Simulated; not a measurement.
Structure: NaCoO2 (R-3m) from a database structure, at its r2SCAN minimum. The symmetry is R-3m (No. 166, trigonal); a = 2.882 Å, c = 15.481 Å in the conventional setting, 9.28 Å³ an atom. Na has 6 O at 2.31 Å; Co has 6 O at 1.93 Å; O has 3 Co at 1.93 Å and 3 Na at 2.31 Å.

3 runs of a plane-wave code on this cell differ in the functional (and in the settings that go with it). Levels are in eV from each run's valence top; v1 is the last filled band, c1 the first empty one.

Run A, mean stress -1.4 GPa (compression positive):

| point | v2 | v1 | c1 | c2 |
| --- | --- | --- | --- | --- |
| Γ | -0.83 | -0.48 | 5.15 | 5.15 |
| T | -0.90 | -0.23 | 5.20 | 5.20 |
| H₂ | -0.70 | -0.57 | 4.71 | 4.74 |
| L | -1.17 | -0.75 | 4.71 | 5.13 |
| S₀ | -0.65 | -0.61 | 4.70 | 4.74 |
| F | -1.21 | -0.83 | 4.87 | 5.14 |

Run B, mean stress 0.0 GPa (compression positive):

| point | v2 | v1 | c1 | c2 |
| --- | --- | --- | --- | --- |
| Γ | -1.24 | -0.26 | 2.80 | 2.80 |
| T | -1.23 | -0.10 | 2.84 | 2.84 |
| H₂ | -0.43 | -0.35 | 2.29 | 2.33 |
| L | -0.79 | -0.45 | 2.30 | 2.75 |
| S₀ | -0.40 | -0.37 | 2.28 | 2.33 |
| F | -0.79 | -0.48 | 2.43 | 2.75 |

Run C, mean stress -1.5 GPa (compression positive):

| point | v2 | v1 | c1 | c2 |
| --- | --- | --- | --- | --- |
| Γ | -0.80 | -0.49 | 5.95 | 5.95 |
| T | -0.87 | -0.24 | 6.00 | 6.00 |
| H₂ | -0.71 | -0.58 | 5.51 | 5.54 |
| L | -1.18 | -0.76 | 5.51 | 5.94 |
| S₀ | -0.66 | -0.62 | 5.51 | 5.54 |
| F | -1.22 | -0.84 | 5.68 | 5.95 |

Q: Match the runs to r2SCAN, HSE06, PBE0.

A: A is HSE06, B is r2SCAN, C is PBE0. In order of the gap: r2SCAN 1.77, HSE06 4.10, PBE0 4.88 eV. The stress vanishes for r2SCAN, which relaxed the cell.

The values are computed, spin-unpolarised, and not measurements.

The program warns that its thresholds are loose for a hybrid's stress.

Wall-clock times with 4 atoms in the input: PBE band structure, 4.5 s; r2SCAN single point, 8.4 s; PBE relaxation, 18 s; r2SCAN relaxation, 28 s; PBE0 single point, 4.7 min; HSE06 single point, 5 min. They ran on 2 threads of Arm Neoverse V1. Launch command: `dft run input.yaml --threads 2 --pin off --max-ram 2211MiB --backend cpu --events-out ev --progress --plain --runs-dir out`. This isn't a like-for-like benchmark. The hosts were shared, and the program was a development build.
